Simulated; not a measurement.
## Two states of YbFe₂

```
Yb Fe
1.0
     3.57051    3.57051    7.14103
    -3.57051    3.57051    0.00000
     3.57051    3.57051    0.00000
Yb Fe
4 8
Direct
  0.00000 0.00000 0.00000
  0.50000 0.50000 0.00000
  0.25000 0.00000 0.25000
  0.75000 0.50000 0.25000
  0.12500 0.50000 0.62500
  0.62500 0.00000 0.62500
  0.37500 0.75000 0.62500
  0.87500 0.25000 0.62500
  0.12500 0.50000 0.12500
  0.62500 0.00000 0.12500
  0.37500 0.25000 0.62500
  0.87500 0.75000 0.62500
```

Level: PBE, with U_eff = 2.96 eV on Fe d, U_eff = 4.39 eV on Yb f (all-electron-ortho-atomic projectors); 420 eV; 5×5×5 Γ-centred mesh; fermi-dirac occupations (width 0.1 eV); the program, fixed geometry.

State A: Fe5 up, Fe6 up, Fe7 up, Fe8 up, Fe9 up, Fe10 up, Fe11 up, Fe12 up (collinear spin). State B: Fe5 up, Fe6 down, Fe7 up, Fe8 down, Fe9 up, Fe10 down, Fe11 up, Fe12 down (collinear spin).

Task: Which state is lower, and how do they differ?

Result: State A is lower by 0.5 meV an atom at zero smearing; in free energy at this smearing B lies +2.7 meV an atom from A. So small a gap isn't resolved on this mesh where a state is a metal.

```tsv
state	free energy (meV/atom)	largest moment in a small sphere (μB)	net moment (μB/cell)	gap on mesh (eV)	pressure (GPa)	largest force (eV/Å)
A	0.0	2.60	20.10	metal	20.5	0.00
B	2.7	2.60	0.00	metal	21.7	0.43
```

Origin: a database entry at a rescaled volume. Caveats: the k mesh is coarse if the cell is a metal; atoms or cell far from equilibrium.

Timing: two timed runs behind this (inputs of 12 atoms) took 10 min of wall time each, on 2 threads (processor not recorded). The program was a development build.
